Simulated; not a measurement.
# KNi2S2 (I4/mmm): further runs

Runs on KNi2S2. Level: r2SCAN. Tasks: relaxation of cell and atoms.

All numbers are computed with an electronic-structure code; they aren't measurements. Logs are shortened: lines on timing, memory, paths and dates and some standing lists are left out, and cuts for length are marked.

**1. Starting point**

Symmetry: I4/mmm, No. 139, tetragonal system. The conventional cell has a = 3.791 Å, b = 3.791 Å, c = 12.829 Å, α = 90.00°, β = 90.00°, γ = 90.00°. Ni (site symmetry -4m2) is surrounded by 4 S at 2.36 Å and 4 Ni at 2.68 Å. K (site symmetry 4/mmm) has 8 S at 3.23 Å as nearest neighbours. Around S (site symmetry 4mm) lie 4 Ni at 2.36 Å.

**2. Relaxation of cell and atoms, r2SCAN, collinear spin, ferromagnetic start**

The input, input.yaml:

```yaml
crystal:
  lattice:
    - [-1.8955, 1.8955, 6.4145]
    - [1.8955, -1.8955, 6.4145]
    - [1.8955, 1.8955, -6.4145]
  atoms:
    - { symbol: Ni, position: [0.25, 0.75, 0.5], spin: 1.0 }
    - { symbol: Ni, position: [0.75, 0.25, 0.5], spin: 1.0 }
    - { symbol: K, position: [0.0, 0.0, 0.0] }
    - { symbol: S, position: [0.64, 0.64, 0.0] }
    - { symbol: S, position: [0.36, 0.36, 0.0] }
hamiltonian:
  xc: r2scan
  pseudopotentials: { kind: paw }
magnetization:
  spin_polarized: true
kpoints:
  mp_grid: { grid: [10, 10, 10] }
scf:
  occupations: { method: fermi_dirac, width: 0.05 }
output:
  forces: true
  stress: true
  eigenvalues: true
  write_density: true
  write_potential: true
  elf: true
  volumetric_format: npy
relax:
  f_tol: 0.01
  max_steps: 40
  cell: { stress_tol: 0.05 }
```

Potentials or basis: built-in PAW.

On the command line:

```sh
$ dft run input.yaml --threads 2 --pin off --max-ram 5632MiB --backend cpu --events-out ev --progress --plain --runs-dir out
```

The program printed:

```text
Warning: RAYON_NUM_THREADS=2 ignored (pool sized by the plan → 2); use --threads N
basis.fft_grid_basis auto: the FFT boxes are laid along the combinations [[1, -1, 0], [0, 1, 0], [1, 0, 1]] of the cell's own vectors, 5.361, 6.952 and 3.791 Å long. The dense box has 40×54×30 points. Along the cell's own vectors, as sized, it would have 54×54×54, 2.43 times as many. Of the 16 symmetry operations that the crystal satisfies within crystal.symmetry.tolerance (time reversal apart; of a slab, those that keep its plane) the dense box along the cell's own vectors carries 16, and the one as laid loses 14 of those. basis.fft_grid_basis: typed keeps the cell's own vectors: state it where this run's energies or levels are differenced outside the engine with another run's, or held beside a run that keeps those vectors. Those combinations have planes normal to reciprocal vector 3, as the cell's own vectors have. Each planar average written beside output.write_density, output.write_potential has a row for each plane of the box: 30. The volumetric files lie along those combinations, not along the cell's own vectors: a cube or XSF file states them, and fields.json those of NumPy files.
Engine: dft, x86_64-unknown-linux-gnu
Pseudopotentials: kind: paw
Pseudopotential: Ni, paw, valence charge 18, recommended cutoff 500 eV (meta_gga), Ni.paw
Pseudopotential: K, paw, valence charge 9, recommended cutoff 500 eV (meta_gga), K.paw
Pseudopotential: S, paw, valence charge 6, recommended cutoff 500 eV (meta_gga), S.paw
Functional definition: r2SCAN
  parameter k0 = 0.174
  parameter k1 = 0.065
  parameter a1 = 4.9479
  exchange = r2scan_x(k0 = k0, k1 = k1, a1 = a1)
  correlation = r2scan_c
Crystal: 5 atoms, lattice volume = 92.187 Å³
Basis set: ecut = 500 eV, 2315 PW (Γ), FFT grids on a1−a2, a2, a1+a3, exchange–correlation on 160×216×120 points (64 copies of the dense FFT grid, shifted against one another)
Bands: 36, of which v1, the nominal top of the filled ones, is band 29 counted from 1 (28 counted from 0)
Symmetry: 16 space group operations
Space group: I4/mmm (ITA 139), of the structure as read, at distance tolerance 4.5e-5 Å
Magnetic group: BNS 139.531 (UNI 1191), of the structure as read, at distance tolerance 4.5e-5 Å
k-points: 102 of 1000
Non-local potential: Ni, projectors of the file, l = 0: 3, l = 1: 2, l = 2: 3, l = 3: 1
Non-local potential: K, projectors of the file, l = 0: 3, l = 1: 2, l = 2: 2
Non-local potential: S, projectors of the file, l = 0: 2, l = 1: 2, l = 2: 2
PAW form: soft (Blöchl's): semilocal exchange-correlation on the pseudo side does not see the compensation charge
PAW frozen core: Ni, regenerated for the run's functional (the file was generated under x = pbe(κ = 0.804, μ = 0.2195149727645171), c = pbe(β = 0.06672455060314922))
PAW frozen core: K, regenerated for the run's functional (the file was generated under x = pbe(κ = 0.804, μ = 0.2195149727645171), c = pbe(β = 0.06672455060314922))
PAW frozen core: S, regenerated for the run's functional (the file was generated under x = pbe(κ = 0.804, μ = 0.2195149727645171), c = pbe(β = 0.06672455060314922))
PAW one-centre angular grid: Ni, 590 points (default); XC on 160 Gauss nodes
PAW one-centre angular grid: K, 302 points (default); XC on 160 Gauss nodes
PAW one-centre angular grid: S, 302 points (default); XC on 160 Gauss nodes
Initial density: superposition of atomic densities (chi_scale 0.1, normalization cell, long waves kept (reshape's long-wave potential 0.06 eV rms))
[... 122 lines left out ...]
E sigma→0 (E₀):  -15048.396190 eV
Entropy (-TS):   -0.022200 eV (-4.440 meV/atom)
Fermi energy:    9.336189 eV
--- Per-component energies (eV) ---
  E_band       = -992.719025
  E_kinetic    = 1033.208247
  E_local      = -12731.071274  (includes V_loc(G=0)·N_el)
  E_nonlocal   = 1359.669567
  E_hartree    = 5542.851141
  E_xc         = -474.892373
  E_vxc        = -608.481274  (∫ρ·V_xc dr)
  E_paw        = -5302.304679  (= ΣΔE_a)
  E_vpaw       = -1168.577290  (= ΣTr[D̂ρ^β])
  E_aug_tail   = 0.000464  (compensation charges beyond the density's cutoff)
  E_vtau       = 36.830328  (kinetic-family band-sum trace: ∫τ·v_τ [+ j·A + Jᵃ·Aᵃ] dr)
  E_ewald      = -4474.830328
  E_core_change = -1.015856  (= ΣΔE_core)
  E_smearing   = -0.022200  (= −TS)
  E_closure    = -0.000000  (closes the sum)
  Σ components = -15048.407290   (vs F -15048.407290, Δ=0.00e0)
--- Forces (eV/Å), atoms counted from 1 ---
  atom   1  Ni    -0.00000000    -0.00000000     0.00000000
  atom   2  Ni    -0.00000000     0.00000000     0.00000000
  atom   3  K      0.00000000    -0.00000000     0.00000000
  atom   4  S      0.00000000     0.00000000    -0.00046928
  atom   5  S      0.00000000    -0.00000000     0.00046928
  max |Σ_I F_I| component: 4.77e-18 eV/Å
--- Stress (GPa, compression-positive) ---
       -0.038095       0.000000       0.000000
        0.000000      -0.038095       0.000000
        0.000000      -0.000000       0.001927
  P = ⅓ Tr σ = -0.0248 GPa (-0.248 kbar)
--- Band table (eV; the first three rows and the last of 204) ---
  k-point 0 ↑: bands = ["-98.8067", "-98.7958", "-57.8425", "-57.8425", "-57.7836", "-57.7836", "-57.5401", "-57.5276", "-22.5903", "-5.9701", "-5.7456", "-5.2068", "-5.2068", "-4.4688", "2.7909", "3.8399", "4.0954", "4.0954", "4.8886", "4.9535", "4.9535", "6.7416", "6.7915", "7.2077", "7.2860", "7.5042", "7.5042", "9.0700", "9.4520", "9.4520", "11.6966", "13.1816", "13.4789", "14.2133", "14.5505", "16.0972"]
  k-point 1 ↑: bands = ["-98.8062", "-98.7964", "-57.8432", "-57.8364", "-57.7899", "-57.7831", "-57.5395", "-57.5281", "-22.5849", "-5.9254", "-5.6844", "-5.2357", "-5.1749", "-4.5094", "2.9296", "3.9130", "3.9142", "4.1394", "4.6683", "4.9225", "4.9939", "6.7027", "6.7695", "7.0191", "7.1166", "7.2524", "7.6657", "9.0471", "9.1377", "9.1390", "12.3573", "13.6849", "13.9796", "14.6944", "14.7302", "15.9252"]
  k-point 2 ↑: bands = ["-98.8048", "-98.7977", "-57.8449", "-57.8203", "-57.8064", "-57.7817", "-57.5379", "-57.5297", "-22.5710", "-5.8189", "-5.5263", "-5.3106", "-5.0669", "-4.6065", "3.0961", "3.7347", "3.9844", "4.1200", "4.2544", "4.8547", "5.2366", "6.5135", "6.6475", "6.7565", "6.7970", "6.9086", "7.7628", "8.5116", "8.7483", "8.8520", "13.4111", "14.7516", "15.0759", "15.1253", "15.1576", "15.5034"]
  k-point 101 ↓: bands = ["-97.0312", "-97.0192", "-56.0288", "-56.0288", "-55.9635", "-55.9635", "-55.9498", "-55.9356", "-22.5804", "-6.0488", "-5.1966", "-5.1966", "-4.8395", "-4.6126", "3.7458", "3.8641", "4.8213", "4.8213", "5.4196", "5.4196", "6.7409", "7.9784", "8.2210", "8.2731", "8.5212", "8.8327", "8.8327", "9.7204", "10.5834", "10.5834", "13.0209", "13.3367", "13.3609", "14.9388", "15.2877", "16.3893"]
--- Relaxed structure (4 steps of the walk, 4 accepted, 1 SCFs on fresh bases) ---
  F+E_penalty+E_count = -15048.40729027 eV   max|allowed force component| = 4.693e-4 eV/Å   (the final SCF, on the basis selected at the relaxed cell)
  cell:  # Å, volume = 90.3223 Å³
    - [-1.8534985269380833, 1.8534985269380833, 6.57279885165248]
    - [1.8534985269380833, -1.8534985269380833, 6.57279885165248]
    - [1.8534985269380833, 1.8534985269380833, -6.57279885165248]
  atoms:
    - { symbol: Ni, position: [0.25, 0.7499999999999999, 0.5] }
    - { symbol: Ni, position: [0.7499999999999999, 0.25, 0.5] }
    - { symbol: K, position: [-1.0817513296293128e-19, -1.0817513296293153e-19, -2.29088376232424e-34] }
    - { symbol: S, position: [0.6487608683259697, 0.6487608683259697, -1.3462712615737733e-34] }
    - { symbol: S, position: [0.3512391316740302, 0.3512391316740302, -4.8103796256704406e-35] }
```

v_z.tsv:

```text
# z_ang	v_es[eV]	v_tot_up[eV]	v_tot_dn[eV]
# format = dft-planar-average/11
# xc	r2scan
# density_cutoff_ev	2000
# datasets	Ni=:simpson_from_first_knot:soft:shift=0	K=:simpson_from_first_knot:soft:shift=0	S=:simpson_from_first_knot:soft:shift=0
# lattice	-1.853498527	1.853498527	6.572798852
# lattice	1.853498527	-1.853498527	6.572798852
# lattice	1.853498527	1.853498527	-6.572798852
# sites	5
# site	28	1.853498527	0.000000000	3.286399426
# site	28	0.000000000	1.853498527	3.286399426
# site	19	-0.000000000	0.000000000	-0.000000000
# site	16	-0.000000000	-0.000000000	8.528349381
# site	16	-0.000000000	0.000000000	4.617248323
0.000000	2.867715e0	-8.811407e0	-8.880697e0
0.235873	2.916175e0	-8.741513e0	-8.767769e0
0.471747	3.065814e0	-8.512572e0	-8.452948e0
0.707620	3.329071e0	-8.097878e0	-7.989890e0
0.943493	3.715689e0	-7.506107e0	-7.402813e0
1.179367	4.186334e0	-6.809357e0	-6.705625e0
[... 22 lines left out ...]
6.604453	3.065814e0	-8.512572e0	-8.452948e0
6.840326	2.916175e0	-8.741513e0	-8.767769e0
```

Run time: 5.5 min. Hardware: 2 threads of Intel Xeon Platinum 8488C (Sapphire Rapids), shared host; peak memory 1.2 GiB.

Results:

```yaml
Free_energy: -15048.4073 eV
Relaxed_volume: 18.06 Å³/atom
Relaxed_cell: a = 7.076 Å, b = 7.076 Å, c = 7.076 Å, α = 149.63°, β = 149.63°, γ = 43.48°
Space_group_after_relaxing_to_0.05_Å: I4/mmm (No. 139)
Energy_gained_by_relaxing: 39.0 meV/atom
Ionic_steps: 5
Pressure_after_relaxing: 0.0 GPa
Band_gap_on_the_k_mesh: none (metal or under the smearing width)
Net_moment: 2.78 μB per cell
Absolute_moment: 3.00 μB per cell
Site_moments: Ni +1.09; K +0.01; S +0.23 μB
```

The path:
```tsv
step	energy change (eV)	largest force (eV/Å)	volume (Å³)
1	0.0000	1.3309	92.19
2	-0.1570	0.4603	93.33
3	-0.1944	0.0780	90.83
4	-0.1956	0.0004	90.32
5	-0.1950	0.0005	90.32
```

Final structure:
```xyz
5
Lattice="-1.8535 1.8535 6.5728 1.8535 -1.8535 6.5728 1.8535 1.8535 -6.5728" Properties=species:S:1:pos:R:3 pbc="T T T"
Ni    1.8535    0.0000    3.2864
Ni    0.0000    1.8535    3.2864
K     0.0000    0.0000    0.0000
S     0.0000    0.0000    8.5283
S     0.0000    0.0000    4.6172
```

Caveat: the magnetic or orbital state may not be the lowest; the plane-wave basis is chosen anew once the cell has moved, so the energies of steps on either side of that aren't comparable; the PAW data sets come from PBE, with cores solved anew for the run's functional, which leaves a small shift of forces and pressure.

**3. Relaxation of cell and atoms, r2SCAN, collinear spin, ferromagnetic start, target pressure 2 GPa, at which the enthalpy is minimised**

input.yaml: that of step 2 with these lines changed.

```diff
@@ -24,6 +24,2 @@
   eigenvalues: true
-  write_density: true
-  write_potential: true
-  elf: true
-  volumetric_format: npy
 relax:
@@ -31,2 +27,2 @@
   max_steps: 40
-  cell: { stress_tol: 0.05 }
+  cell: { stress_tol: 0.05, p_target: 2.0 }
```

Potentials or basis: built-in PAW.

On the command line:

```sh
$ dft run input.yaml --threads 2 --pin off --max-ram 5632MiB --backend cpu --events-out ev --progress --plain --runs-dir out
```

Wall time 4.8 min (2 threads of Intel Xeon Platinum 8488C (Sapphire Rapids), shared host); peak memory 1.1 GiB.

It converged, with:

```yaml
Free_energy: -15048.3877 eV
Relaxed_volume: 17.40 Å³/atom
Relaxed_cell: a = 6.954 Å, b = 6.954 Å, c = 6.954 Å, α = 149.38°, β = 149.38°, γ = 43.85°
Space_group_after_relaxing_to_0.05_Å: I4/mmm (No. 139)
Energy_change_on_relaxing_the_enthalpy_is_what_falls: -35.1 meV/atom
Ionic_steps: 6
Pressure_after_relaxing: 2.0 GPa
Band_gap_on_the_k_mesh: none (metal or under the smearing width)
Net_moment: 2.68 μB per cell
Absolute_moment: 2.89 μB per cell
Site_moments: Ni +1.05; K +0.01; S +0.22 μB
```

Step by step:
```csv
step,energy change (eV),largest force (eV/Å),volume (Å³)
1,0.0000,1.3309,92.19
2,-0.1602,0.6080,90.41
3,-0.1733,0.1088,86.77
4,-0.1776,0.0181,87.01
5,-0.1775,0.0021,86.99
6,-0.1754,0.0019,86.99
```

Final structure:
```
Ni K S
1.0
    -1.83604    1.83604    6.45152
     1.83604   -1.83604    6.45152
     1.83604    1.83604   -6.45152
Ni K S
2 1 2
Direct
  0.25000 0.75000 0.50000
  0.75000 0.25000 0.50000
  0.00000 0.00000 0.00000
  0.64670 0.64670 0.00000
  0.35330 0.35330 0.00000
```

Levels at points of the mesh, in eV from the Fermi level:
Spin up:
```
              k point  band 26  band 27  band 28  band 29  band 30  band 31  band 32  band 33  band 34  band 35
   (0.00, 0.00, 0.00)    -1.80    -1.80    -0.22     0.17     0.17     2.56     3.77     4.29     4.99     5.41
  (0.00, 0.00, -0.50)    -2.45    -2.36    -2.31    -1.51    -1.50     3.61     4.96     5.06     5.09     6.45
  (0.00, -0.50, 0.00)    -2.74    -0.86    -0.75    -0.52    -0.38     3.67     4.74     4.99     6.15     6.28
(-0.50, -0.50, -0.50)    -1.78    -1.78    -1.41     0.17     0.17     3.50     3.72     3.93     5.78     5.81
```
Spin down:
```tsv
k point	band 24	band 25	band 26	band 27	band 28	band 29	band 30	band 31
(0.00, 0.00, 0.00)	-1.12	-0.57	-0.57	0.34	0.40	1.25	1.25	2.76
(0.00, 0.00, -0.50)	-2.18	-1.53	-1.48	-1.05	-1.05	0.35	0.37	4.04
(0.00, -0.50, 0.00)	-1.64	-1.54	-1.48	0.14	0.20	0.72	0.89	3.94
(-0.50, -0.50, -0.50)	-1.08	-0.93	-0.54	-0.54	0.40	1.25	1.25	3.79
```

Caveat: the magnetic or orbital state may not be the lowest; the plane-wave basis is chosen anew once the cell has moved, so the energies of steps on either side of that aren't comparable; the PAW data sets come from PBE, with cores solved anew for the run's functional, which leaves a small shift of forces and pressure.

**4. Relaxation of cell and atoms, r2SCAN, collinear spin, ferromagnetic start, target pressure 5 GPa, at which the enthalpy is minimised**

input.yaml: that of step 3 with these lines changed.

```diff
@@ -24,2 +24,6 @@
   eigenvalues: true
+  write_density: true
+  write_potential: true
+  elf: true
+  volumetric_format: npy
 relax:
@@ -27,2 +31,2 @@
   max_steps: 40
-  cell: { stress_tol: 0.05, p_target: 2.0 }
+  cell: { stress_tol: 0.05, p_target: 5.0 }
```

Potentials or basis: built-in PAW.

On the command line:

```sh
$ dft run input.yaml --threads 2 --pin off --max-ram 5632MiB --backend cpu --events-out ev --progress --plain --runs-dir out
```

The program printed:

```text
Warning: RAYON_NUM_THREADS=2 ignored (pool sized by the plan → 2); use --threads N
basis.fft_grid_basis auto: the FFT boxes are laid along the combinations [[1, -1, 0], [0, 1, 0], [1, 0, 1]] of the cell's own vectors, 5.361, 6.952 and 3.791 Å long. The dense box has 40×54×30 points. Along the cell's own vectors, as sized, it would have 54×54×54, 2.43 times as many. Of the 16 symmetry operations that the crystal satisfies within crystal.symmetry.tolerance (time reversal apart; of a slab, those that keep its plane) the dense box along the cell's own vectors carries 16, and the one as laid loses 14 of those. basis.fft_grid_basis: typed keeps the cell's own vectors: state it where this run's energies or levels are differenced outside the engine with another run's, or held beside a run that keeps those vectors. Those combinations have planes normal to reciprocal vector 3, as the cell's own vectors have. Each planar average written beside output.write_density, output.write_potential has a row for each plane of the box: 30. The volumetric files lie along those combinations, not along the cell's own vectors: a cube or XSF file states them, and fields.json those of NumPy files.
[... 8 set-up lines as earlier in the session ...]
[... 216 lines left out ...]
--- Relaxed structure (6 steps of the walk, 6 accepted, 1 SCFs on fresh bases) ---
  F+E_penalty+E_count = -15048.30529564 eV   max|allowed force component| = 2.417e-3 eV/Å   (the final SCF, on the basis selected at the relaxed cell)
  cell:  # Å, volume = 83.1079 Å³
    - [-1.8152668583051708, 1.8152668583051708, 6.305233982348422]
    - [1.8152668583051708, -1.8152668583051708, 6.305233982348422]
    - [1.8152668583051708, 1.8152668583051708, -6.305233982348422]
  atoms:
    - { symbol: Ni, position: [0.2500000000000001, 0.75, 0.5] }
    - { symbol: Ni, position: [0.75, 0.2500000000000001, 0.5] }
    - { symbol: K, position: [3.0424256145824505e-20, 3.0424256145824427e-20, 6.350336139498931e-35] }
    - { symbol: S, position: [0.644280581008035, 0.644280581008035, -5.366411882944123e-34] }
    - { symbol: S, position: [0.3557194189919653, 0.3557194189919653, -3.7352493188627644e-34] }
```

Wall time 6.8 min (2 threads of Intel Xeon Platinum 8488C (Sapphire Rapids), shared host); peak memory 1.2 GiB.

What came out:

| Property | Result |
| --- | --- |
| Free energy | -15048.3053 eV |
| Relaxed volume | 16.62 Å³/atom |
| Relaxed cell | a = 6.808 Å, b = 6.808 Å, c = 6.808 Å, α = 149.07°, β = 149.07°, γ = 44.31° |
| Space group after relaxing (to 0.05 Å) | I4/mmm (No. 139) |
| Energy change on relaxing (the enthalpy is what falls) | -18.6 meV/atom |
| Ionic steps | 7 |
| Pressure after relaxing | 5.0 GPa |
| Band gap on the k mesh | none (metal or under the smearing width) |
| Net moment | 2.55 μB per cell |
| Absolute moment | 2.75 μB per cell |
| Site moments | Ni +1.00; K +0.01; S +0.20 μB |

Forces on the atoms (eV/Å):
```
Ni   0.000  0.000  0.000
Ni   0.000  0.000  0.000
K    0.000  0.000  0.000
S    0.000  0.000 -0.002
S    0.000  0.000  0.002
```

Step by step:
```tsv
step	energy change (eV)	largest force (eV/Å)	volume (Å³)
1	0.0000	1.3309	92.19
2	-0.1022	0.8645	86.13
3	-0.0853	0.4221	83.15
4	-0.0943	0.0385	83.05
5	-0.0988	0.0044	83.19
6	-0.0963	0.0022	83.11
7	-0.0930	0.0024	83.11
```

Final structure:
```
CELL_PARAMETERS angstrom
-1.81527 1.81527 6.30523
1.81527 -1.81527 6.30523
1.81527 1.81527 -6.30523
ATOMIC_POSITIONS crystal
Ni 0.25000 0.75000 0.50000
Ni 0.75000 0.25000 0.50000
K 0.00000 0.00000 0.00000
S 0.64428 0.64428 0.00000
S 0.35572 0.35572 0.00000
```

Levels at points of the mesh, in eV from the Fermi level:
Spin up:
```
              k point  band 26  band 27  band 28  band 29  band 30  band 31  band 32  band 33  band 34  band 35
   (0.00, 0.00, 0.00)    -1.78    -1.78    -0.16     0.24     0.24     2.80     3.66     4.47     5.10     5.64
  (0.00, 0.00, -0.50)    -2.43    -2.39    -2.33    -1.46    -1.44     3.69     5.12     5.18     5.18     6.77
  (0.00, -0.50, 0.00)    -2.77    -0.84    -0.71    -0.49    -0.31     3.74     4.93     5.05     6.19     6.28
(-0.50, -0.50, -0.50)    -1.75    -1.75    -1.52     0.24     0.24     3.61     3.67     4.16     5.78     6.32
```
Spin down:
| k point | band 25 | band 26 | band 27 | band 28 | band 29 | band 30 |
| --- | --- | --- | --- | --- | --- | --- |
| (0.00, 0.00, 0.00) | -0.63 | -0.63 | 0.36 | 0.41 | 1.24 | 1.24 |
| (0.00, 0.00, -0.50) | -1.60 | -1.54 | -1.12 | -1.12 | 0.37 | 0.38 |
| (0.00, -0.50, 0.00) | -1.62 | -1.56 | 0.10 | 0.18 | 0.69 | 0.89 |
| (-0.50, -0.50, -0.50) | -1.08 | -0.60 | -0.60 | 0.41 | 1.25 | 1.25 |

Caveat: the magnetic or orbital state may not be the lowest; the plane-wave basis is chosen anew once the cell has moved, so the energies of steps on either side of that aren't comparable; the PAW data sets come from PBE, with cores solved anew for the run's functional, which leaves a small shift of forces and pressure. With open d or f shells a metallic result of r2SCAN can be an artefact of self-interaction; +U or a hybrid may open a gap.

**5. The runs side by side**

| cell | target pressure (GPa) | gap on the mesh (eV) | pressure (GPa) | moment (μB) |
| --- | --- | --- | --- | --- |
| relaxed | 0 | none | 0.0 | 2.78 |
| relaxed to 2 GPa | 2 | none | 2.0 | 2.68 |
| relaxed to 5 GPa | 5 | none | 5.0 | 2.55 |

Alike in all rows: task relaxation of cell and atoms; level r2SCAN; potentials or basis built-in PAW; spin collinear, ferromagnetic start; k mesh 10 × 10 × 10; cutoff (eV) 500; smearing fermi-dirac 0.05 eV.

Caveats: the magnetic or orbital state may not be the lowest; the plane-wave basis is chosen anew once the cell has moved, so the energies of steps on either side of that aren't comparable; the PAW data sets come from PBE, with cores solved anew for the run's functional, which leaves a small shift of forces and pressure.

Total energies depend on the potentials used, so only differences within one code and one set of settings carry meaning.
